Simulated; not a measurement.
Working through a relaxation of cell and ions of CsHSO₃, space group R3m

With the program's Python interface.

The script reads `cshso3.extxyz`:
```text
6
Lattice="3.25124513 1.87710725 2.85820669 -3.25124513 1.87710725 2.85820669 0.0 -3.7542145 2.85820669" Properties=species:S:1:pos:R:3 pbc="T T T"
Cs   -0.00000000   -0.00000000    8.53762916
H     0.00000000    0.00000000    5.12224651
S     0.00000000    0.00000000    3.76637614
O     1.22986475   -0.71006274    3.37066886
O     0.00000000    1.42012549    3.37066886
O    -1.22986475   -0.71006274    3.37066886
```

Typed at the interpreter:
```pycon
>>> import warnings
>>> import dft as az
>>> from ase import Atoms
>>> from ase.data import atomic_numbers
>>> from ase.neighborlist import neighbor_list
>>> import matplotlib.pyplot as plt
>>> import numpy as np
>>> import pandas as pd
>>> import spglib
>>> def edges_and_angles(cell):
...     cell = np.asarray(cell)
...     a, b, c = np.linalg.norm(cell, axis=1)
...     cosines = cell[1] @ cell[2] / (b * c), cell[0] @ cell[2] / (a * c), cell[0] @ cell[1] / (a * b)
...     return (a, b, c, *np.degrees(np.arccos(cosines)))
...
>>> warnings.simplefilter("ignore", az.DeckWarning)
>>> crystal = az.Crystal.from_extxyz("cshso3.extxyz")
>>> crystal.resolved().tree()["lattice"]
((3.25124513, 1.87710725, 2.85820669), (-3.25124513, 1.87710725, 2.85820669), (0.0, -3.7542145, 2.85820669))
>>> calc = (
...     crystal.calculation()
...     .occupations(az.OccupationsMethod.FIXED)
...     .kpoints(4, center="gamma")
...     .functional("r2scan")
...     .relax(max_steps=60, fix_cell=["c/a", "angles"])
...     .bader_charges()
...     .band_table()
... )
>>> steps = []
>>> def collect(event):
...     if event["event"] == "relax_step":
...         steps.append(event["data"])
...
>>> outcome = calc.session().plan().execute(on_event=collect)
>>> data = outcome.report
>>> data["n_electrons"]
34.0
>>> print("step   energy (eV)     max comp. (eV/A)   P (GPa)  SCF")
step   energy (eV)     max comp. (eV/A)   P (GPa)  SCF
>>> for s in steps:
...     print(f"{s['step']:4d} {s['lagrangian_ev']:15.5f} {s['allowed_force_max_ev_ang']:12.4f} {s['pressure_gpa']:10.3f} {s['n_scf']:5d}")
...
   1     -8314.82296       0.5298     -2.135     7
   2     -8314.84293       0.3199     -0.941     6
   3     -8314.84681       0.0391      0.087     5
   4     -8314.84682       0.0059      0.003     5
   5     -8314.84534       0.0059      0.015     6
>>> first, last = steps[0], steps[-1]
>>> symbols = [site.symbol for site in outcome.lattice.sites]
>>> print(f"energy gained {first['lagrangian_ev'] - last['lagrangian_ev']:.4f} eV in {len(steps) - 1} steps")
energy gained 0.0224 eV in 4 steps
>>> for label, vectors in (("before", first["cell_ang"]), ("after", outcome.lattice.cell_ang)):
...     print(label, "a b c (A) {:.4f} {:.4f} {:.4f}  angles {:.2f} {:.2f} {:.2f}".format(*edges_and_angles(vectors)), f" V = {abs(np.linalg.det(vectors)):.3f} A^3")
...
before a b c (A) 4.7184 4.7184 4.7184  angles 87.11 87.11 87.11  V = 104.661 A^3
after a b c (A) 4.6434 4.6434 4.6434  angles 87.11 87.11 87.11  V = 99.747 A^3
>>> print("final stress xx yy zz (GPa, compression positive):", np.round(np.diag(data["stress_gpa"]), 3) + 0.0)
final stress xx yy zz (GPa, compression positive): [-0.183 -0.183  0.413]
>>> fig, (top, bottom) = plt.subplots(2, 1, sharex=True, figsize=(4.5, 4))
>>> top.plot([s["lagrangian_ev"] - last["lagrangian_ev"] for s in steps], "o-")
[<matplotlib.lines.Line2D object at 0x...>]
>>> top.set_ylabel("E - E(final) (eV)")
Text(0, 0.5, 'E - E(final) (eV)')
>>> bottom.semilogy([max(s["allowed_force_max_ev_ang"], 1e-6) for s in steps], "s-")
[<matplotlib.lines.Line2D object at 0x...>]
>>> bottom.set(xlabel="step", ylabel="largest force (eV/A)")
[Text(0.5, 0, 'step'), Text(0, 0.5, 'largest force (eV/A)')]
>>> fig.tight_layout()
>>> fig.savefig("relax.png", dpi=100)
>>> print("relaxed fractional positions")
relaxed fractional positions
>>> for site in outcome.lattice.sites:
...     print(f"  {site.symbol:2s}", " ".join(f"{v % 1:8.5f}" for v in np.round(site.position_frac, 5)))
...
  Cs  0.99551  0.99551  0.99551
  H   0.59912  0.59912  0.59912
  S   0.43978  0.43978  0.43978
  O   0.51948  0.13824  0.51948
  O   0.51948  0.51948  0.13824
  O   0.13824  0.51948  0.51948
>>> final = Atoms(symbols, positions=last["positions_ang"], cell=outcome.lattice.cell_ang, pbc=True)
>>> i, j, d = neighbor_list("ijd", final, 4.5)
>>> print("neighbours within 1.15 times the shortest distance of each atom (A)")
neighbours within 1.15 times the shortest distance of each atom (A)
>>> for atom in range(len(final)):
...     near = [m for m in np.argsort(d) if i[m] == atom]
...     shell = [m for m in near if d[m] < 1.15 * d[near[0]]]
...     print(f"{symbols[atom]}{atom} ({len(shell)}):", ", ".join(f"{symbols[j[m]]} {d[m]:.3f}" for m in shell))
...
Cs0 (13): O 3.226, O 3.226, O 3.226, O 3.274, O 3.274, O 3.274, O 3.274, O 3.274, O 3.274, H 3.345, O 3.633, O 3.633, O 3.633
H1 (1): S 1.344
S2 (4): H 1.344, O 1.464, O 1.464, O 1.464
O3 (1): S 1.464
O4 (1): S 1.464
O5 (1): S 1.464
>>> fractions = [site.position_frac for site in outcome.lattice.sites]
>>> numbers = [atomic_numbers[s] for s in symbols]
>>> for tolerance in (1e-3, 1e-2, 1e-1):
...     print(f"space group at {tolerance} A:", spglib.get_spacegroup((outcome.lattice.cell_ang, fractions, numbers), symprec=tolerance))
...
space group at 0.001 A: R3m (160)
space group at 0.01 A: R3m (160)
space group at 0.1 A: R3m (160)
>>> print("%-22s %14.5f eV" % ("F = E - TS", data["free_energy_ev"]))
F = E - TS                -8314.84534 eV
>>> print("%-22s %14.5f eV" % ("E", data["internal_energy_ev"]))
E                         -8314.84534 eV
>>> print("%-22s %14.5f eV" % ("Harris-Foulkes", data["harris_foulkes_ev"]))
Harris-Foulkes            -8314.84534 eV
>>> print("%-22s %14.5f eV" % ("Fermi level", data["fermi_energy_ev"]))
Fermi level                   2.51278 eV
>>> basins = outcome.bader_charges()
>>> frame = pd.DataFrame([(a.symbol, a.partial_charge_e, a.basin.volume_ang3) for a in basins.atoms], columns=["atom", "charge (e)", "volume (A^3)"])
>>> frame.round(3)
  atom  charge (e)  volume (A^3)
0   Cs       0.913        35.354
1    H      -0.009         5.925
2    S       3.401         5.617
3    O      -1.435        17.617
4    O      -1.435        17.617
5    O      -1.435        17.617
>>> print("sum of charges", round(frame["charge (e)"].sum(), 4), " sum of volumes", round(frame["volume (A^3)"].sum(), 3))
sum of charges 0.0  sum of volumes 99.747
>>> levels = np.array(data["eigenvalues_ev"])
>>> filled = round(data["n_electrons"] / 2)
>>> top, bottom = levels[:, filled - 1], levels[:, filled]
>>> print("top of band", filled, "at k =", data["kpoints_frac"][top.argmax()], f"{top.max():.4f} eV")
top of band 17 at k = [-0.5, -0.5, -0.5] 2.5128 eV
>>> print("bottom of band", filled + 1, "at k =", data["kpoints_frac"][bottom.argmin()], f"{bottom.min():.4f} eV")
bottom of band 18 at k = [-0.5, -0.5, -0.5] 9.1647 eV
>>> print(f"gap by band count {bottom.min() - top.max():.3f} eV, least direct gap {(bottom - top).min():.3f} eV")
gap by band count 6.652 eV, least direct gap 6.652 eV
```

Absolute energies stand on the zero of these potentials, so only differences at equal settings mean something. A total without «per atom» is that of the cell as typed. Semilocal gaps usually lie well under measured ones. The Fermi level of a run with fixed occupations marks the highest occupied state on its mesh, not mid-gap. The zero of the levels is a convention of the potentials, so an absolute Fermi energy is no work function. Energies along a relaxation are free energies. Rows at an unchanged volume are solved on a plane-wave basis chosen afresh for that cell, so the energy jumps there and such rows are no steps of the walk. Bader volumes count only the part of each basin above a small density, so their sum can fall short of the cell. Edges and angles are those of the cell as typed, here a primitive one, not of the conventional cell. The structure comes from a database of computed cells and needn't be a stable or known phase. Levels are Kohn-Sham eigenvalues on this mesh, without spin-orbit coupling. The script silences the warnings on its input, which a real study should read. Timing: 120 s on 1 thread of Arm Neoverse V2, with other jobs on the host, peak memory 0.7 GiB.
